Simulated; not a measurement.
# YSi (Cmcm): notebook

One crystal, YSi, is run at these levels: PBE; tasks: single point.

Program: an electronic-structure code. These are calculated values, not measurements. Logs are shortened: lines on timing, memory, paths and dates and some standing lists are left out, and cuts for length are marked.

## 1. The structure

It takes space group Cmcm (No. 63, orthorhombic). Conventional cell: a = 4.287 Å, b = 10.568 Å, c = 3.834 Å, α = 90.00°, β = 90.00°, γ = 90.00°. Around Y (site symmetry m2m) lie 7 Si at 2.96 to 3.13 Å. Si (site symmetry m2m) is surrounded by 2 Si at 2.49 Å.

The cell is a database's computed one.

## 2. Single point, PBE

input.yaml reads:

```yaml
crystal:
  lattice:
    - [2.1432990152, -5.2837738283, 0.0]
    - [2.1432990152, 5.2837738283, 0.0]
    - [0.0, 0.0, 3.83365494]
  atoms:
    - { symbol: "Y", position: [0.85937218, 0.14062782, 0.25] }
    - { symbol: "Y", position: [0.14062782, 0.85937218, 0.75] }
    - { symbol: Si, position: [0.57552388, 0.42447612, 0.25] }
    - { symbol: Si, position: [0.42447612, 0.57552388, 0.75] }
hamiltonian:
  xc: pbe
  pseudopotentials: { kind: paw }
kpoints:
  mp_grid: { grid: [7, 7, 7] }
scf:
  occupations: { method: gaussian, width: 0.022 }
output:
  forces: true
  stress: true
  eigenvalues: true
```

Potentials or basis: built-in PAW.

The run is started by

```sh
$ dft run input.yaml --threads 2 --pin off --max-ram 5632MiB --backend cpu --events-out ev --progress --plain --runs-dir out
```

Log:

```text
Warning: RAYON_NUM_THREADS=2 ignored (pool sized by the plan → 2); use --threads N
Engine: dft, x86_64-unknown-linux-gnu
Pseudopotentials: kind: paw
Pseudopotential: Y, paw, valence charge 11, recommended cutoff 420 eV (normal), Y.paw
Pseudopotential: Si, paw, valence charge 4, recommended cutoff 420 eV (normal), Si.paw
Functional definition: PBE
  parameter kappa = 0.804
  parameter beta = 0.06672455060314922
  exchange = pbe_x(kappa = kappa, mu = beta*pi^2/3)
  correlation = pbe_c(beta = beta)
Crystal: 4 atoms, lattice volume = 86.830 Å³
Basis set: ecut = 420 eV, 1711 PW (Γ), exchange–correlation on 80×80×54 points (8 copies of the dense FFT grid, shifted against one another)
Bands: 19, of which v1, the nominal top of the filled ones, is band 15 counted from 1 (14 counted from 0)
Symmetry: 8 space group operations
Space group: Cmcm (ITA 63), of the structure as read, at distance tolerance 4.4e-5 Å
k-points: 64 of 343
Non-local potential: Y, projectors of the file, l = 0: 3, l = 1: 2, l = 2: 2, l = 3: 1
Non-local potential: Si, projectors of the file, l = 0: 2, l = 1: 2, l = 2: 2
PAW form: soft (Blöchl's): semilocal exchange-correlation on the pseudo side does not see the compensation charge
PAW one-centre angular grid: Y, 590 points (default); XC on 64 Gauss nodes
PAW one-centre angular grid: Si, 110 points (default); XC on 64 Gauss nodes
Initial density: superposition of atomic densities (neutral atoms: chi_scale 0, normalization atom), corrected by the library's trained network
Initial wavefunctions: pseudopotential atomic-orbital guess
Functional: x = pbe(κ = 0.804, μ = 0.2195149727645171), c = pbe(β = 0.06672455060314922)
SCF iter   1: F=—  HF=-8972.391372 eV  |F-HF|=—  |Δ(HF+E_count)|=         —  Δρ=1.88e-3  dr2=3.15e-3  ethr=1.77e-3  ⟨swp⟩=6.1  Hψ=6471  notcnv=0
preconditioner: auto → Kerker (q_TF=auto, 2.285 Å⁻¹)  [metal: Δε(μ)=0.002 eV  Ē_g=5.570 eV  σ=0.022 eV  W_gap=0.05  n_scr=20 (ndim 8)  ℏωp=14.9 eV  f_vac=0.000  D(μ)=2.73/eV (n_scr^D=26)]
SCF iter   2: F=—  HF=-8972.390481 eV  |F-HF|=—  |Δ(HF+E_count)|=   8.90e-4  Δρ=1.13e-3  dr2=1.10e-3  ethr=1.05e-5  ⟨swp⟩=2.0  Hψ=2423  notcnv=0  defer=1
SCF iter   3: F=—  HF=-8972.390645 eV  |F-HF|=—  |Δ(HF+E_count)|=   1.64e-4  Δρ=2.07e-4  dr2=8.01e-5  ethr=3.65e-6  ⟨swp⟩=2.5  Hψ=1788  notcnv=0  defer=1
SCF iter   4: F=—  HF=-8972.390639 eV  |F-HF|=—  |Δ(HF+E_count)|=   6.05e-6  Δρ=8.41e-5  dr2=1.14e-5  ethr=2.67e-7  ⟨swp⟩=2.7  Hψ=1894  notcnv=0  defer=1
SCF iter   5: F=—  HF=-8972.390637 eV  |F-HF|=—  |Δ(HF+E_count)|=   1.60e-6  Δρ=1.31e-5  dr2=2.57e-7  ethr=3.79e-8  ⟨swp⟩=2.2  Hψ=1656  notcnv=0  defer=1
SCF iter   6: F=-8972.390637 eV  HF=-8972.390637 eV  |F-HF|=1.12e-9  |Δ(HF+E_count)|=   1.77e-8  Δρ=2.20e-6  dr2=3.10e-9  ethr=3.33e-10  ⟨swp⟩=5.5  Hψ=5024  notcnv=0
SCF 1 converged in 6 iterations: F = -8972.390637 eV  dr2 = 3.10e-9
SCF converged after 6 iterations
Free energy (F): -8972.390637 eV
Harris-Foulkes:  -8972.390637 eV  (|F-HF|=1.12e-9)
Internal energy: -8972.389997 eV  (E = F + TS)
E sigma→0 (E₀):  -8972.390317 eV
Entropy (-TS):   -0.000640 eV (-0.160 meV/atom)
Fermi energy:    10.527223 eV
--- Per-component energies (eV) ---
  E_band       = -174.210940
  E_kinetic    = 694.406984
  E_local      = -1188.304812  (includes V_loc(G=0)·N_el)
  E_nonlocal   = 150.519691
  E_hartree    = 387.886750
  E_xc         = -459.827884
  E_vxc        = -495.466569  (∫ρ·V_xc dr)
  E_paw        = -6676.050150  (= ΣΔE_a)
  E_vpaw       = -111.140026  (= ΣTr[D̂ρ^β])
  E_aug_tail   = 0.000018  (compensation charges beyond the density's cutoff)
  E_ewald      = -1881.020594
  E_smearing   = -0.000640  (= −TS)
  E_closure    = 0.000000  (closes the sum)
  Σ components = -8972.390637   (vs F -8972.390637, Δ=0.00e0)
--- Forces (eV/Å), atoms counted from 1 ---
  atom   1  Y      0.00000000    -0.06160741     0.00000000
  atom   2  Y      0.00000000     0.06160741     0.00000000
  atom   3  Si     0.00000000    -0.06416374     0.00000000
  atom   4  Si     0.00000000     0.06416374     0.00000000
  max |Σ_I F_I| component: 0.00e0 eV/Å
--- Stress (GPa, compression-positive) ---
       -0.054818       0.000000       0.000000
        0.000000      -0.315434       0.000000
        0.000000       0.000000       0.394239
  P = ⅓ Tr σ = 0.0080 GPa (0.080 kbar)
--- Band table (eV; the first three rows and the last of 64) ---
  k-point 0: bands = ["-31.7662", "-31.7069", "-12.0236", "-11.8329", "-11.7699", "-11.7564", "-11.6197", "-11.5962", "0.0890", "4.5034", "7.6723", "8.1218", "8.8237", "9.2285", "10.6993", "11.2342", "12.2515", "13.0672", "13.0732"]
  k-point 1: bands = ["-31.7614", "-31.7080", "-12.0008", "-11.8249", "-11.7967", "-11.7558", "-11.6416", "-11.6365", "0.3044", "4.5622", "7.4870", "7.8502", "8.1034", "10.2678", "10.4296", "10.5222", "11.9413", "12.7754", "13.0664"]
  k-point 2: bands = ["-31.7490", "-31.7120", "-11.9383", "-11.8517", "-11.8046", "-11.7567", "-11.7461", "-11.6854", "0.9281", "4.2680", "6.6009", "8.0951", "8.2568", "9.3722", "9.6721", "10.4781", "12.2536", "12.6231", "13.2286"]
  k-point 63: bands = ["-31.7286", "-31.7255", "-12.0271", "-12.0076", "-11.7931", "-11.7538", "-11.6598", "-11.6402", "2.1523", "3.3494", "6.1495", "7.2518", "8.6479", "9.0140", "10.0959", "10.6597", "11.7586", "12.4002", "12.5533"]
```

Run time: 3 s. Hardware: 2 threads of Intel Xeon Platinum 8259CL at 2.50GHz (Skylake/Cascade Lake), shared host; peak memory 0.46 GiB.

Results:

| Item | Value |
| --- | --- |
| Free energy | -8972.3906 eV |
| Pressure | 0.0 GPa |
| Largest force | 0.064 eV/Å |
| Band gap on the k mesh | none (metal or under the smearing width) |

Forces in eV/Å, atoms in the order of the input:
```
Y    0.000 -0.062  0.000
Y    0.000  0.062  0.000
Si   0.000 -0.064  0.000
Si   0.000  0.064  0.000
```

## 3. Single point, PBE

Edit input.yaml of step 2 so:

```diff
@@ -16,3 +16,3 @@
 scf:
-  occupations: { method: gaussian, width: 0.022 }
+  occupations: { method: gaussian, width: 0.023 }
 output:
@@ -21 +21,5 @@
   eigenvalues: true
+  write_density: true
+  write_potential: true
+  elf: true
+  volumetric_format: npy
```

Potentials or basis: built-in PAW.

The run is started by

```sh
$ dft run input.yaml --threads 2 --pin off --max-ram 5632MiB --backend cpu --events-out ev --progress --plain --runs-dir out
```

Wall time 4 s (2 threads of Intel Xeon Platinum 8259CL at 2.50GHz (Skylake/Cascade Lake), shared host); peak memory 0.46 GiB.

The run converged. Its results:

```
Free energy            : -8972.3907 eV
Pressure               : 0.0 GPa
Largest force          : 0.064 eV/Å
Band gap on the k mesh : none (metal or under the smearing width)
```

Forces on the atoms (eV/Å):
```
Y    0.000 -0.061  0.000
Y    0.000  0.061  0.000
Si   0.000 -0.064  0.000
Si   0.000  0.064  0.000
```

Stress tensor (GPa, compression positive):
```
-0.06  0.00  0.00
 0.00 -0.31  0.00
 0.00  0.00  0.39
```

Levels at points of the mesh, in eV from the Fermi level:
| k point | band 11 | band 12 | band 13 | band 14 | band 15 | band 16 | band 17 | band 18 | band 19 |
| --- | --- | --- | --- | --- | --- | --- | --- | --- | --- |
| (0.00, 0.00, 0.00) | -2.85 | -2.41 | -1.70 | -1.30 | 0.17 | 0.71 | 1.72 | 2.54 | 2.55 |

## 4. Single point, PBE

Edit input.yaml of step 3 so:

```diff
@@ -16,3 +16,3 @@
 scf:
-  occupations: { method: gaussian, width: 0.023 }
+  occupations: { method: gaussian, width: 0.024 }
 output:
```

The run is started by

```sh
$ dft run input.yaml --threads 2 --pin off --max-ram 5632MiB --backend cpu --events-out ev --progress --plain --runs-dir out
```

Wall time 3.9 s (2 threads of Intel Xeon Platinum 8259CL at 2.50GHz (Skylake/Cascade Lake), shared host); peak memory 0.46 GiB.

The run converged. Its results:

| Item | Value |
| --- | --- |
| Free energy | -8972.3907 eV |
| Pressure | 0.0 GPa |
| Largest force | 0.064 eV/Å |
| Band gap on the k mesh | none (metal or under the smearing width) |

Forces on the atoms (eV/Å):
```
Y    0.000 -0.061  0.000
Y    0.000  0.061  0.000
Si   0.000 -0.064  0.000
Si   0.000  0.064  0.000
```

Stress tensor (GPa, compression positive):
```
-0.06  0.00  0.00
 0.00 -0.31  0.00
 0.00  0.00  0.39
```

Levels at points of the mesh, in eV from the Fermi level:
```csv
k point,band 12,band 13,band 14,band 15,band 16,band 17,band 18,band 19
"(0.00, 0.00, 0.00)",-2.41,-1.70,-1.30,0.17,0.71,1.72,2.54,2.55
```

## 5. Single point, PBE

Edit input.yaml of step 4 so:

```diff
@@ -16,3 +16,3 @@
 scf:
-  occupations: { method: gaussian, width: 0.024 }
+  occupations: { method: gaussian, width: 0.025 }
 output:
@@ -21,5 +21 @@
   eigenvalues: true
-  write_density: true
-  write_potential: true
-  elf: true
-  volumetric_format: npy
```

The run is started by

```sh
$ dft run input.yaml --threads 2 --pin off --max-ram 5632MiB --backend cpu --events-out ev --progress --plain --runs-dir out
```

It took 3.1 s on 2 threads of Intel Xeon Platinum 8259CL at 2.50GHz (Skylake/Cascade Lake), shared host; peak memory 0.45 GiB.

It converged, with:

```yaml
Free_energy: -8972.3907 eV
Pressure: 0.0 GPa
Largest_force: 0.064 eV/Å
Band_gap_on_the_k_mesh: none (metal or under the smearing width)
```

Forces in eV/Å, atoms in the order of the input:
```
Y    0.000 -0.061  0.000
Y    0.000  0.061  0.000
Si   0.000 -0.064  0.000
Si   0.000  0.064  0.000
```

Stress tensor (GPa, compression positive):
```
-0.06  0.00  0.00
 0.00 -0.31  0.00
 0.00  0.00  0.39
```

Levels at points of the mesh, in eV from the Fermi level:
```csv
k point,band 12,band 13,band 14,band 15,band 16,band 17,band 18,band 19
"(0.00, 0.00, 0.00)",-2.41,-1.70,-1.30,0.17,0.71,1.72,2.54,2.55
```

## 6. Single point, PBE

Edit input.yaml of step 5 so:

```diff
@@ -16,3 +16,3 @@
 scf:
-  occupations: { method: gaussian, width: 0.025 }
+  occupations: { method: gaussian, width: 0.026 }
 output:
```

Potentials or basis: built-in PAW.

The run is started by

```sh
$ dft run input.yaml --threads 2 --pin off --max-ram 5632MiB --backend cpu --events-out ev --progress --plain --runs-dir out
```

Run time: 3.1 s. Hardware: 2 threads of Intel Xeon Platinum 8259CL at 2.50GHz (Skylake/Cascade Lake), shared host; peak memory 0.46 GiB.

The run converged. Its results:

* Free energy: -8972.3908 eV
* Pressure: 0.0 GPa
* Largest force: 0.064 eV/Å
* Band gap on the k mesh: none (metal or under the smearing width)

Forces in eV/Å, atoms in the order of the input:
```
Y    0.000 -0.061  0.000
Y    0.000  0.061  0.000
Si   0.000 -0.064  0.000
Si   0.000  0.064  0.000
```

Stress tensor (GPa, compression positive):
```
-0.06  0.00  0.00
 0.00 -0.31  0.00
 0.00  0.00  0.39
```

Levels at points of the mesh, in eV from the Fermi level:
| k point | band 13 | band 14 | band 15 | band 16 | band 17 | band 18 |
| --- | --- | --- | --- | --- | --- | --- |
| (0.00, 0.00, 0.00) | -1.70 | -1.30 | 0.17 | 0.71 | 1.72 | 2.54 |

## 7. Overview

```csv
smearing,gap on the mesh (eV),pressure (GPa),largest force (eV/Å)
gaussian 0.022 eV,none,0.0,0.06
gaussian 0.023 eV,none,0.0,0.06
gaussian 0.024 eV,none,0.0,0.06
gaussian 0.025 eV,none,0.0,0.06
gaussian 0.026 eV,none,0.0,0.06
```

Alike in all rows: task single point; level PBE; potentials or basis built-in PAW; no spin polarisation; cell as given; k mesh 7 × 7 × 7; cutoff (eV) 420.

Every run on the cell as given and a fine mesh finds a metal.

Total energies depend on the potentials used, so only differences within one code and one set of settings carry meaning.
